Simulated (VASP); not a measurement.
**BaO2 under changes of volume**

One of the cells (16.654 Å³/atom); the others are scaled copies at fixed shape and fractional positions:

```
Ba O
1.0
    -1.91339    1.91339    3.41175
     1.91339   -1.91339    3.41175
     1.91339    1.91339   -3.41175
Ba O
1 2
Direct
  0.00000 0.00000 0.00000
  0.60930 0.60930 0.00000
  0.39070 0.39070 0.00000
```

```yaml
Program: VASP 6.6.1
Functional: PBEsol
Potentials_or_basis: VASP PAW PBE potentials, release 64 (Ba_sv, O)
Cutoff: 520 eV
k_mesh: 10 × 10 × 10
Occupations: fermi-dirac, width 0.05 eV
Spin: no spin polarisation
```

| volume (Å³/atom) | energy over the lowest point (meV/atom) | pressure (GPa) | gap on the mesh (eV) | largest force (eV/Å) |
| --- | --- | --- | --- | --- |
| 15.348 | 23.25 | 7.2 | 1.87 | 0.584 |
| 15.674 | 10.79 | 4.7 | 1.91 | 0.365 |
| 16.001 | 3.10 | 2.5 | 1.95 | 0.160 |
| 16.654 | 0.00 | -1.2 | 2.03 | 0.213 |
| 16.981 | 3.73 | -2.8 | 2.06 | 0.383 |
| 17.307 | ? | ? | ? | ? |

Question: What does the run at 17.307 Å³/atom give?

Answer: Energy over the lowest point 10.51 meV/atom; pressure -4.2 GPa; gap on the mesh 2.10 eV; largest force 0.542 eV/Å.

Worked out: A Birch-Murnaghan fit of order 3 (a polynomial in V^(-2/3)) to the other rows has its minimum at 16.46 Å³/atom with B0 = V·E''(V) = 89 GPa and B' = 4.9 at fixed shape and positions, which overstates the stiffness. It gives 10.44 meV/atom at 17.307 Å³/atom, against the run's 10.51, and -dE/dV = -4.0 GPa, against -4.2. A straight line through the other rows of the gap, of slope 1.91 eV per unit of ln V (its deformation potential), extrapolates to 2.10 eV, against the run's 2.10.

Energies are extrapolated to zero smearing.

Caveats: the PAW data sets were made with another functional, which shifts forces and pressure a little; spin-orbit coupling is left out, which moves the levels of the heavy elements.

A mesh can miss the band edges.

Run times: 6 timed runs behind this (PBEsol equation of state; inputs of 3 atoms) took 40 to 65 s of wall time each (median 41 s), on one MPI rank of Intel Xeon Platinum 8488C (Sapphire Rapids). Launch command: `mpirun -np 1 vasp_std > vasp.out`. The hosts were shared, so the times are rough.
